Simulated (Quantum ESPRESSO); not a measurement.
## TiPd under changes of volume

One of the cells (15.313 Å³/atom); the others are scaled copies at fixed shape and fractional positions:

```
Pd Ti
1.0
     2.81471    0.00000    0.00000
     0.00000    2.81471    0.00000
     0.00000    0.00000    3.86576
Pd Ti
1 1
Direct
  0.50000 0.50000 0.50000
  0.00000 0.00000 0.00000
```

The cell comes from a database or a generator and needn't be the stable form of this composition.

```yaml
Program: Quantum ESPRESSO 7.5
Functional: LDA
Potentials_or_basis: GBRV 1.5 LDA
Cutoff: 612 eV
Density_cutoff: 4898 eV
k_mesh: 9 × 9 × 7
Occupations: fermi-dirac, width 0.05 eV
Spin: no spin polarisation
```

```csv
volume (Å³/atom),energy over the lowest point (meV/atom),pressure (GPa)
14.395,0.00,1.7
14.701,0.37,-2.3
15.007,?,?
15.313,22.10,-9.1
15.620,41.90,-11.9
15.926,66.82,-14.4
16.232,96.26,-16.6
```

Question: What does the run at 15.007 Å³/atom give?

Answer: Energy over the lowest point 8.02 meV/atom; pressure -5.9 GPa.

Worked out: A Birch-Murnaghan fit of order 3 (a polynomial in V^(-2/3)) to the other rows has its minimum at 14.53 Å³/atom with B0 = V·E''(V) = 191 GPa and B' = 4.5 at fixed shape and positions, which overstates the stiffness. It gives 8.01 meV/atom at 15.007 Å³/atom, against the run's 8.02, and -dE/dV = -5.7 GPa, against -5.9.

Energies are extrapolated to zero smearing.

Time and hardware: 7 timed runs behind this (LDA single point; inputs of 2 atoms) took 36 to 57 s of wall time each (median 41 s), on 2 MPI ranks of Intel Xeon at 2.5 GHz (Skylake/Cascade Lake). Launch command: `OMP_NUM_THREADS=1 mpirun -n 2 pw.x -nk 2 -in pw.in > pw.out`. The hosts were shared with other jobs, which can slow a run.
